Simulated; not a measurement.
# BAsO4, relaxed

Wanted: the geometry at rest of BAsO4 (a crystal from a database, its volume scaled a little), relaxing the atoms in a fixed cell, and its electronic structure there.

Computed, not measured: unnamed code, DFT, PBE, no spin polarisation, plane waves, PAW.

**1. The structure**

Symmetry: I-4, No. 82, tetragonal system. The conventional cell has a = 4.532 Å, b = 4.532 Å, c = 6.915 Å, α = 90.00°, β = 90.00°, γ = 90.00°. O (site symmetry 1) is surrounded by 1 B at 1.49 Å and 1 As at 1.70 Å. Around As (site symmetry -4) lie 4 O at 1.70 Å. B (site symmetry -4) has 4 O at 1.49 Å as nearest neighbours.

As a file:

```
CELL_PARAMETERS angstrom
0.00000 4.53216 0.00000
4.53216 0.00000 0.00000
2.26608 2.26608 -3.45760
ATOMIC_POSITIONS crystal
O 0.40589 0.29022 0.73524
O 0.70978 0.14113 0.26476
O 0.85887 0.97454 0.73524
O 0.02546 0.59411 0.26476
As 0.00000 0.00000 0.00000
B 0.75000 0.25000 0.50000
```

The first density is read from a saved solution for the starting cell.

**2. Relaxing**

input.yaml

```yaml
crystal:
  lattice:
    - [0.0, 4.532159, 0.0]
    - [4.532159, 0.0, 0.0]
    - [2.266079, 2.266079, -3.457596]
  atoms:
    - { symbol: O, position: [0.40589, 0.29022, 0.73524] }
    - { symbol: O, position: [0.70978, 0.14113, 0.26476] }
    - { symbol: O, position: [0.85887, 0.97454, 0.73524] }
    - { symbol: O, position: [0.02546, 0.59411, 0.26476] }
    - { symbol: As, position: [0.0, 0.0, 0.0] }
    - { symbol: B, position: [0.75, 0.25, 0.5] }
  symmetry: { tolerance: 0.0003 }
kpoints:
  mp_grid: { grid: [5, 5, 5], shift: [0, 0, 0] }
magnetization:
  spin_polarized: false
scf:
  occupations: { method: fermi_dirac, width: 0.0163 }
  lower_state_search: "off"
hamiltonian:
  pseudopotentials: { kind: paw }
  xc: pbe
basis:
  ecutwfc: 420
  fft_grid_basis: typed
relax:
  max_steps: 40
  f_tol: 0.03
output:
  forces: true
  stress: true
  eigenvalues: true
  bader: true
  populations: true
  elf: true
  write_potential: true
  volumetric_format: npy
  dos:
    e_range: [-12, 8]
    de: 0.05
    projected: { site_lists: { As: [As], B: [B], O: [O] } }
checkpoint:
  read: saved_state
```

The run is started by

```bash
dft run input.yaml --threads 2 --pin off --max-ram 2560MiB --backend cpu --events-out ev --progress --plain --runs-dir out
```

Log:

```text
Warning: output.stress: scf.convergence.dr2_threshold = 1e-7 eV (the SCF's general default) is looser than the 6e-10 eV advised for a printed stress (1e-10 eV for each atom of the cell: 6). What an SCF threshold leaves in a stress goes as its square root, and in the free energy as the threshold itself, and one threshold admits the most on a small cell: of the crystals measured, under no hybrid functional and no lock of the moments, on runs that ended without the residual-converged pass, on stresses that held no estimate of that error, the worst erred by over 100 MPa in a component at 1e-7 eV an atom and by under 5 at 1e-10. Every solve of this run answers to scf.convergence.dr2_threshold, and the tensor of one is reported: a single SCF on the reported geometry and on this run's grids (its basis.xc_grid and basis.ecutrho_ratio typed), with scf.convergence.dr2_threshold at 6e-10 eV or tighter, prints it and tightens no other solve. Else set scf.convergence.dr2_threshold to 6e-10 eV or tighter. The threshold is an SCF's pass mark: one that does not reach it within its budget of iterations ends unconverged, or closes short of it on a stop that the run arms, and scf.convergence.dr2_threshold's page says what that costs each kind of run
Warning: checkpoint.read: basis.xc_grid differs: saved 1, current 2 (points along each axis for each point of the dense box; where the key is left out runs that use forces, runs that use the stress, dielectric runs by a finite field, finite-displacement phonons, runs of phonons.displacement_patterns under a GGA or a meta-GGA, phonons by method: dfpt, dielectric runs by the response, runs on support functions, runs on PAW files under a meta-GGA or a hybrid on one, runs at kind: all_electron or under a hybrid on a GGA, runs under a text's formulas of a gradient, and runs on PAW files that evaluate rPW86 or Becke's exchange or LYP's correlation can take a finer level, which can go by the root key accuracy; a number is taken as typed: the saved number, typed, holds this deck to the state's level, where the deck is accepted there); the SCF iterates at this deck's level from the saved density; a trajectory continued from that state goes on on another energy surface; basis.xc_grid: 1, typed and accepted, keeps it on the saved one
Warning: RAYON_NUM_THREADS=2 ignored (pool sized by the plan → 2); use --threads N
Engine: dft, x86_64-unknown-linux-gnu
Pseudopotentials: kind: paw
Pseudopotential: O, paw, valence charge 6, recommended cutoff 420 eV (normal), O.paw
Pseudopotential: As, paw, valence charge 15, recommended cutoff 420 eV (normal), As.paw
Pseudopotential: B, paw, valence charge 3, recommended cutoff 420 eV (normal), B.paw
Functional definition: PBE
  parameter kappa = 0.804
  parameter beta = 0.06672455060314922
  exchange = pbe_x(kappa = kappa, mu = beta*pi^2/3)
  correlation = pbe_c(beta = beta)
Crystal: 6 atoms, lattice volume = 71.021 Å³
Basis set: ecut = 420 eV, 1395 PW (Γ), exchange–correlation on 64×64×64 points (8 copies of the dense FFT grid, shifted against one another)
Bands: 27, of which v1, the nominal top of the filled ones, is band 21 counted from 1 (20 counted from 0)
Symmetry: 4 space group operations
Space group: I-4 (ITA 82), of the structure as read, at distance tolerance 1.2e-3 Å
k-points: 21 of 125 (time reversal used)
Non-local potential: O, projectors of the file, l = 0: 2, l = 1: 2, l = 2: 1
Non-local potential: As, projectors of the file, l = 0: 2, l = 1: 2, l = 2: 3, l = 3: 1
Non-local potential: B, projectors of the file, l = 0: 2, l = 1: 2, l = 2: 1
PAW form: soft (Blöchl's): semilocal exchange-correlation on the pseudo side does not see the compensation charge
PAW one-centre angular grid: O, 110 points (default); XC on 64 Gauss nodes
PAW one-centre angular grid: As, 590 points (default); XC on 64 Gauss nodes
PAW one-centre angular grid: B, 110 points (default); XC on 64 Gauss nodes
Initial density: read from a saved state, or passed on in memory by an earlier SCF of this step, an earlier step, the calling program or the single point that the run made first
Initial wavefunctions: pseudopotential atomic-orbital guess
Functional: x = pbe(κ = 0.804, μ = 0.2195149727645171), c = pbe(β = 0.06672455060314922)
iter 1 solved again at ethr=2.85e-7 eV; its pass at ethr=3.10e-3 eV (dr2=1.20e-4 eV) is discarded
SCF iter   1: F=—  HF=-7281.901508 eV  |F-HF|=—  |Δ(HF+E_count)|=         —  Δρ=6.34e-4  dr2=9.62e-5  ethr=2.85e-7  ⟨swp⟩=3.0  Hψ=4058  notcnv=0
preconditioner: auto → none  [insulator: Δε(μ)=4.658 eV  Ē_g=16.255 eV  σ=0.016 eV  W_gap=1.00  n_scr=14 (ndim 8)  ℏωp=24.9 eV  f_vac=0.177  D(μ)=0.00/eV (n_scr^D=0)  ε∞_Penn≈3.4]
SCF iter   2: F=—  HF=-7281.902439 eV  |F-HF|=—  |Δ(HF+E_count)|=   9.31e-4  Δρ=3.15e-4  dr2=1.74e-5  ethr=2.29e-7  ⟨swp⟩=2.0  Hψ=945  notcnv=0
SCF iter   3: F=—  HF=-7281.902743 eV  |F-HF|=—  |Δ(HF+E_count)|=   3.03e-4  Δρ=1.22e-4  dr2=4.75e-6  ethr=4.15e-8  ⟨swp⟩=2.0  Hψ=1013  notcnv=0
SCF iter   4: F=—  HF=-7281.902775 eV  |F-HF|=—  |Δ(HF+E_count)|=   3.24e-5  Δρ=2.12e-5  dr2=2.28e-7  ethr=1.13e-8  ⟨swp⟩=2.0  Hψ=876  notcnv=0
SCF iter   5: F=-7281.902776 eV  HF=-7281.902776 eV  |F-HF|=3.64e-8  |Δ(HF+E_count)|=   8.35e-7  Δρ=5.65e-6  dr2=1.39e-8  ethr=2.38e-10  ⟨swp⟩=10.7  Hψ=3833  notcnv=0
SCF 1 converged in 5 iterations: F = -7281.902776 eV  dr2 = 1.39e-8
relax step   1: F+E_penalty+E_count = -7281.90277585 eV  Δ(F+E_penalty+E_count) = +0.000e0 eV  max|allowed force component| = 5.486e-1 eV/Å  Δτ_max = 0.0000 Å  (5 SCF iters, accepted)
Initial density: handed on by an earlier stage of this run
Initial wavefunctions: those handed on with the density
iter 1 solved again at ethr=5.86e-6 eV; its pass at ethr=3.10e-3 eV (dr2=2.46e-3 eV) is discarded
SCF iter   1: F=—  HF=-7281.918782 eV  |F-HF|=—  |Δ(HF+E_count)|=         —  Δρ=2.34e-3  dr2=2.60e-3  ethr=5.86e-6  ⟨swp⟩=2.0  Hψ=1732  notcnv=0  defer=38
preconditioner: auto → none  [insulator: Δε(μ)=4.589 eV  Ē_g=16.223 eV  σ=0.016 eV  W_gap=1.00  n_scr=14 (ndim 8)  ℏωp=24.9 eV  f_vac=0.176  D(μ)=0.00/eV (n_scr^D=0)  ε∞_Penn≈3.4]
SCF iter   2: F=—  HF=-7281.918024 eV  |F-HF|=—  |Δ(HF+E_count)|=   7.58e-4  Δρ=8.77e-4  dr2=1.82e-4  ethr=5.86e-6  ⟨swp⟩=2.2  Hψ=874  notcnv=0  defer=38
SCF iter   3: F=—  HF=-7281.918015 eV  |F-HF|=—  |Δ(HF+E_count)|=   8.89e-6  Δρ=4.86e-4  dr2=2.64e-5  ethr=4.32e-7  ⟨swp⟩=2.2  Hψ=857  notcnv=0  defer=38
SCF iter   4: F=—  HF=-7281.918029 eV  |F-HF|=—  |Δ(HF+E_count)|=   1.47e-5  Δρ=1.85e-4  dr2=9.70e-6  ethr=4.48e-8  ⟨swp⟩=16.7  Hψ=5342  notcnv=0
SCF iter   5: F=-7281.918029 eV  HF=-7281.918029 eV  |F-HF|=1.13e-7  |Δ(HF+E_count)|=   8.44e-7  Δρ=3.65e-5  dr2=1.63e-7  ethr=2.31e-8  ⟨swp⟩=11.5  Hψ=4968  notcnv=0
SCF 2 converged in 5 iterations: F = -7281.918029 eV  dr2 = 1.63e-7
relax step   2: F+E_penalty+E_count = -7281.91802877 eV  Δ(F+E_penalty+E_count) = -1.525e-2 eV  max|allowed force component| = 2.406e-1 eV/Å  Δτ_max = 0.0081 Å  (5 SCF iters, dr2 threshold 1.88e-5 eV, accepted)
SCF iter   1: F=—  HF=-7281.922106 eV  |F-HF|=—  |Δ(HF+E_count)|=         —  Δρ=1.87e-3  dr2=1.58e-3  ethr=3.47e-5  ⟨swp⟩=3.0  Hψ=1327  notcnv=0  defer=38
preconditioner: auto → none  [insulator: Δε(μ)=4.516 eV  Ē_g=16.183 eV  σ=0.016 eV  W_gap=1.00  n_scr=14 (ndim 8)  ℏωp=24.9 eV  f_vac=0.177  D(μ)=0.00/eV (n_scr^D=0)  ε∞_Penn≈3.4]
SCF iter   2: F=—  HF=-7281.921663 eV  |F-HF|=—  |Δ(HF+E_count)|=   4.43e-4  Δρ=7.04e-4  dr2=1.05e-4  ethr=3.76e-6  ⟨swp⟩=2.0  Hψ=1057  notcnv=0  defer=38
SCF iter   3: F=—  HF=-7281.921660 eV  |F-HF|=—  |Δ(HF+E_count)|=   2.57e-6  Δρ=3.83e-4  dr2=1.57e-5  ethr=2.49e-7  ⟨swp⟩=3.0  Hψ=1128  notcnv=0  defer=38
SCF iter   4: F=—  HF=-7281.921670 eV  |F-HF|=—  |Δ(HF+E_count)|=   1.01e-5  Δρ=1.43e-4  dr2=6.10e-6  ethr=8.62e-9  ⟨swp⟩=16.7  Hψ=5356  notcnv=0
SCF iter   5: F=-7281.921670 eV  HF=-7281.921669 eV  |F-HF|=6.97e-8  |Δ(HF+E_count)|=   6.88e-7  Δρ=2.86e-5  dr2=9.63e-8  ethr=8.62e-9  ⟨swp⟩=11.0  Hψ=4944  notcnv=0
SCF 3 converged in 5 iterations: F = -7281.921670 eV  dr2 = 9.63e-8
relax step   3: F+E_penalty+E_count = -7281.92166956 eV  Δ(F+E_penalty+E_count) = -3.641e-3 eV  max|allowed force component| = 1.337e-2 eV/Å  Δτ_max = 0.0061 Å  (5 SCF iters, dr2 threshold 3.62e-6 eV, accepted)
iter 1 solved again at ethr=2.31e-10 eV; its pass at ethr=3.10e-3 eV (dr2=9.68e-8 eV) is discarded
SCF iter   1: F=—  HF=-7281.921665 eV  |F-HF|=—  |Δ(HF+E_count)|=         —  Δρ=2.86e-5  dr2=9.68e-8  ethr=2.31e-10  ⟨swp⟩=1.0  Hψ=1638  notcnv=0
preconditioner: auto → none  [insulator: Δε(μ)=4.507 eV  Ē_g=16.179 eV  σ=0.016 eV  W_gap=1.00  n_scr=14 (ndim 8)  ℏωp=24.9 eV  f_vac=0.177  D(μ)=0.00/eV (n_scr^D=0)  ε∞_Penn≈3.4]
SCF iter   2: F=-7281.921670 eV  HF=-7281.921670 eV  |F-HF|=2.26e-8  |Δ(HF+E_count)|=   4.74e-6  Δρ=1.45e-5  dr2=2.63e-8  ethr=2.31e-10  ⟨swp⟩=8.7  Hψ=3380  notcnv=0
SCF 4 converged in 2 iterations: F = -7281.921670 eV  dr2 = 2.63e-8
relax step   4: F+E_penalty+E_count = -7281.92166957 eV  Δ(F+E_penalty+E_count) = -1.379e-8 eV  max|allowed force component| = 1.334e-2 eV/Å  Δτ_max = 0.0000 Å  (2 SCF iters, accepted)
SCF converged after 2 iterations
Free energy (F): -7281.921670 eV
Harris-Foulkes:  -7281.921670 eV  (|F-HF|=2.26e-8)
Internal energy: -7281.921670 eV  (E = F + TS)
E sigma→0 (E₀):  -7281.921670 eV
Fermi energy:    5.513731 eV
--- Per-component energies (eV) ---
  E_band       = -439.611822
  E_kinetic    = 854.102895
  E_local      = -4139.290706  (includes V_loc(G=0)·N_el)
  E_nonlocal   = -460.439817
  E_hartree    = 1861.264942
  E_xc         = -403.020746
  E_vxc        = -489.849205  (∫ρ·V_xc dr)
  E_paw        = -2554.664466  (= ΣΔE_a)
  E_vpaw       = 73.323061  (= ΣTr[D̂ρ^β])
  E_aug_tail   = 0.009972  (compensation charges beyond the density's cutoff)
  E_ewald      = -2439.883744
  E_smearing   = -0.000000  (= −TS)
  E_closure    = -0.000000  (closes the sum)
  Σ components = -7281.921670   (vs F -7281.921670, Δ=0.00e0)
--- Forces (eV/Å), atoms counted from 1 ---
  atom   1  O      0.01334016     0.00221538     0.00474850
  atom   2  O      0.00221538    -0.01334016    -0.00474850
  atom   3  O     -0.01334016    -0.00221538     0.00474850
  atom   4  O     -0.00221538     0.01334016    -0.00474850
  atom   5  As     0.00000000    -0.00000000    -0.00000000
  atom   6  B      0.00000000     0.00000000    -0.00000000
  max |Σ_I F_I| component: 1.91e-16 eV/Å
--- Stress (GPa, compression-positive) ---
        0.824521      -0.000014      -0.000000
        0.000014       0.824521      -0.000000
       -0.000000      -0.000000       0.111899
  P = ⅓ Tr σ = 0.5870 GPa (5.870 kbar)
--- Band table (eV; the first three rows and the last of 21) ---
  k-point 0: bands = ["-32.3716", "-32.3549", "-32.3549", "-32.2733", "-32.2656", "-16.9660", "-13.9492", "-13.9492", "-13.6367", "-7.2884", "-3.0725", "-3.0725", "-2.1770", "0.2595", "0.9243", "1.6723", "2.5651", "2.5651", "2.7817", "2.7914", "2.7914", "7.7475", "10.9169", "12.7395", "12.7395", "13.5037", "16.7221"]
  k-point 1: bands = ["-32.3716", "-32.3547", "-32.3547", "-32.2734", "-32.2656", "-16.7374", "-14.1046", "-13.9846", "-13.9846", "-6.7396", "-2.7915", "-2.7915", "-2.5823", "0.4438", "1.1238", "1.4017", "2.1562", "2.1562", "2.2634", "2.9814", "2.9814", "8.3831", "11.1642", "12.2296", "12.2296", "13.8366", "16.3903"]
  k-point 2: bands = ["-32.3717", "-32.3544", "-32.3544", "-32.2734", "-32.2656", "-16.1005", "-15.0727", "-14.0407", "-14.0407", "-5.6545", "-3.4330", "-2.2408", "-2.2408", "0.7328", "0.9880", "1.2941", "1.4705", "1.4705", "1.7111", "3.2323", "3.2323", "9.1853", "11.4413", "11.5743", "11.5743", "14.8052", "16.3307"]
  k-point 20: bands = ["-32.3714", "-32.3552", "-32.3545", "-32.2731", "-32.2654", "-16.1136", "-15.1541", "-13.9748", "-13.8755", "-6.0671", "-4.1348", "-2.1069", "-1.7400", "-0.0412", "0.6676", "1.3649", "1.6911", "2.5689", "2.7887", "3.0461", "3.0834", "8.7240", "11.7527", "11.8371", "12.5309", "14.9959", "15.6657"]
--- Relaxed structure (4 steps of the walk, 4 accepted, 0 SCFs on fresh bases) ---
  F+E_penalty+E_count = -7281.92166957 eV   max|allowed force component| = 1.334e-2 eV/Å
  atoms:
    - { symbol: O, position: [0.40948138928949335, 0.2903503552759948, 0.733533911471611] }
    - { symbol: O, position: [0.7096496447240053, 0.14301530076110425, 0.26646608852838904] }
    - { symbol: O, position: [0.8569846992388956, 0.9761157332523944, 0.7335339114716108] }
    - { symbol: O, position: [0.023884266747605715, 0.5905186107105068, 0.26646608852838904] }
    - { symbol: As, position: [-6.131490172664094e-20, -5.3340761274776075e-20, -2.0904726986552254e-20] }
    - { symbol: B, position: [0.75, 0.2500000000000001, 0.49999999999999994] }
--- Löwdin populations: 6 sites ---
  site symbol       q [e]
     0      O      6.5631
     1      O      6.5631
     2      O      6.5631
     3      O      6.5631
     4     As     13.0048
     5      B      2.3984
  spilling = 0.008197 (of n_electrons = 42.000000)
--- Bader charges: 6 sites ---
  site symbol  charge [e]  shift [e]
     0      O     -1.2802     0.0067
     1      O     -1.2802     0.0067
     2      O     -1.2802     0.0067
     3      O     -1.2802     0.0067
     4     As      2.7484     0.0273
     5      B      2.3725     0.0005
  estimated error of the sums over rays = 5.3e-4 e
```

Wall time 49 s (2 threads of an x86-64 CPU, shared host); peak memory 0.42 GiB.

Step by step:

| step | energy from step 1 (eV/cell) | largest force component (eV/Å) |
| --- | --- | --- |
| 1 | 0.0000 | 0.5486 |
| 2 | -0.0153 | 0.2406 |
| 3 | -0.0189 | 0.0134 |
| 4 | -0.0189 | 0.0133 |

Step 1 is the start. Step 4 solves the same geometry again.

The largest move, 0.01 Å, is shared by several atoms, O3 among them.

**3. Density of states**

Counts of states in windows (eV from the Fermi level; tetrahedra), total and projected:

| from | to | total | As p | B p | O s | O p |
| --- | --- | --- | --- | --- | --- | --- |
| -10.0 | -9.0 | 1.19 | 0.15 | 0.05 | 0.05 | 0.80 |
| -9.0 | -8.0 | 1.57 | 0.23 | 0.18 | 0.04 | 1.04 |
| -8.0 | -7.0 | 3.24 | 0.47 | 0.45 | 0.05 | 2.22 |
| -7.0 | -6.0 | 0.00 | 0.00 | 0.00 | 0.00 | 0.00 |
| -6.0 | -5.0 | 1.94 | 0.10 | 0.13 | 0.15 | 1.52 |
| -5.0 | -4.0 | 3.34 | 0.16 | 0.09 | 0.22 | 2.78 |
| -4.0 | -3.0 | 4.75 | 0.11 | 0.05 | 0.16 | 4.32 |
| -3.0 | -2.0 | 5.96 | 0.04 | 0.02 | 0.05 | 5.78 |
| -2.0 | -1.0 | 0.00 | 0.00 | 0.00 | 0.00 | 0.00 |
| -1.0 | 0.0 | 0.00 | 0.00 | 0.00 | 0.00 | 0.00 |
| 0.0 | 1.0 | 0.00 | 0.00 | 0.00 | 0.00 | 0.00 |
| 1.0 | 2.0 | 0.00 | 0.00 | 0.00 | 0.00 | 0.00 |
| 2.0 | 3.0 | 0.26 | 0.00 | 0.01 | 0.03 | 0.10 |
| 3.0 | 4.0 | 1.74 | 0.02 | 0.10 | 0.18 | 0.73 |
| 4.0 | 5.0 | 0.00 | 0.00 | 0.00 | 0.00 | 0.00 |
| 5.0 | 6.0 | 1.23 | 0.69 | 0.08 | 0.12 | 0.22 |

On the mesh the valence top lies at -2.27 eV and the conduction bottom at 2.23 eV on this scale.

**4. How the electrons are shared**

By element, from the tables in the log (a charge is positive for electrons lost): Löwdin charges also hold the electrons that the projection spills.

| element | atoms | Bader charge (e) | Bader volume (Å³) | Löwdin charge (e) |
| --- | --- | --- | --- | --- |
| O | 4 | -1.28 | 15.4 | -0.56 |
| As | 1 | +2.75 | 8.1 | +1.99 |
| B | 1 | +2.37 | 1.3 | +0.60 |

The Löwdin projection spills 0.8 % of the electrons and depends on the orbitals chosen; where it disagrees with Bader's partition, neither is an observable.

**5. Real-space fields**

Maps in the plane spanned by b and c at height 0.024 along a (axes of the input's cell), one cell: b runs left to right (14 points from zero), c bottom to top (14 points), 61° apart. Near the nuclei they are pseudo-fields.

Valence density. Ten steps from '0' (0.01 e/Å³) to '9' (31.50 e/Å³), finer at the low end (step k begins (100^(k/10) - 1)/99 of the way up):
```
88521000000125
45421000000012
22210000000012
32210000000012
33210000000012
33210000000001
12210011100000
00111123310000
00000135642000
00000135664210
10000024665321
31100002354334
74210000122357
98411000001248
```

ELF. Ten even steps from '0' (0.00) to '9' (0.87):
```
11342100000133
43442100000134
66532100001356
88631000001588
99741000000589
99840012100169
88840147750016
24421379995000
00011488998400
10001487369621
32110179648743
44321027988854
24432002688752
21432100134441
```

Atoms within 0.2 Å of the plane, in fractions of b and c: O at (0.59, 0.27), As at (1.00, 1.00).

Scans along the contacts give these minima of the density:

| contact | length (Å) | minimum at (fraction) | density (e/Å³) | ELF |
| --- | --- | --- | --- | --- |
| O1–B6 | 1.479 | none clear | – | – |

**6. Outcome**

| quantity | value |
| --- | --- |
| moves | 2 |
| energy gained | 3.1 meV/atom |
| largest move | 0.01 Å (O) |
| space group (0.01 Å), before / after | I-4 / I-4 |
| pressure left in the fixed cell | 0.6 GPa |
| gap (mesh) | 4.51 eV, indirect |
| least direct gap | 4.96 eV |
| Bader charges | O -1.28, As +2.75, B +2.37 e |

In the fixed cell the largest move of an atom is 0.01 Å; the energy fell by 3.1 meV per atom. The run held to 4 symmetry operations, so a lower structure without them is not ruled out. The levels show a gap of 4.51 eV, with the least direct gap at 4.96 eV; within 0.7 eV of the edges the states project mainly on O p (97 %) below and O p (38 %), As s (37 %) and O s (13 %) above. A semilocal functional usually gives too small a gap. As loses most charge (+2.75 e on average) and O gains most (-1.28 e).

Keep in mind: the SCF threshold is loose for a stress.
